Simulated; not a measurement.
Crystal: CaF3.

```
CELL_PARAMETERS angstrom
-1.89941 1.89941 3.22268
1.89941 -1.89941 3.22268
1.89941 1.89941 -3.22268
ATOMIC_POSITIONS crystal
Ca 0.00000 0.00000 0.00000
F 0.50000 0.50000 0.00000
F 0.25000 0.75000 0.50000
F 0.75000 0.25000 0.50000
```

The cell comes from a database or a generator and needn't be the stable form of this composition.

| Property | Result |
| --- | --- |
| Program | unnamed code |
| Task | relaxation of cell and atoms |
| Functional | PBEsol |
| Dispersion | D3(BJ) |
| Potentials or basis | built-in PAW |
| Cutoff | 420 eV (not typed: the program's choice for these potentials) |
| k mesh | 10 × 10 × 10 |
| Occupations | fermi-dirac, width 0.05 eV |
| Spin | no spin polarisation |

At the start: volume 11.63 Å³/atom.

Task: How do energy, volume and symmetry change on relaxing?

Result: It ends after 10 steps and the volume is 10.89 Å³/atom (-6.4 %); space group I4/mmm (No. 139, to 0.05 Å).

Step by step:
```
step  energy change (eV)  largest force (eV/Å)  volume (Å³)
   1              0.0000                0.0000        46.51
   2             -0.0645                0.0000        43.78
   3             -0.0655                0.0000        43.72
   4             -0.0661                0.0000        43.74
   5             -0.0658                0.0000        43.78
   6             -0.0563                0.0000        43.78
   7             -0.0580                0.0000        43.56
   8             -0.0568                0.0000        43.56
   9             -0.0569                0.0000        43.55
  10             -0.0569                0.0000        43.55
```

Final structure:
```
Ca F
1.0
    -1.88804    1.88804    3.05436
     1.88804   -1.88804    3.05436
     1.88804    1.88804   -3.05436
Ca F
1 3
Direct
  0.00000 0.00000 0.00000
  0.50000 0.50000 0.00000
  0.25000 0.75000 0.50000
  0.75000 0.25000 0.50000
```

Caveat: the plane-wave basis is chosen anew once the cell has moved, so the energies of steps on either side of that aren't comparable; the pressure holds a Pulay correction of +0.9 GPa for the finite cutoff; an odd number of electrons without spin polarisation forces a metal; a magnetic or distorted state may lie lower; pairwise dispersion overbinds metals, which lowers pressure and volume; the PAW data sets come from PBE, with cores solved anew for the run's functional, which leaves a small shift of forces and pressure.

The PBEsol+D3(BJ) cell relaxation behind this (4 atoms in its input) took 46 s of wall time on 2 threads of Arm Neoverse N1, with a peak memory of 0.38 GiB. Command: `dft run input.yaml --threads 2 --pin off --max-ram 5632MiB --backend cpu --events-out ev --progress --plain --runs-dir out`. The host was shared, and the program was a development build.
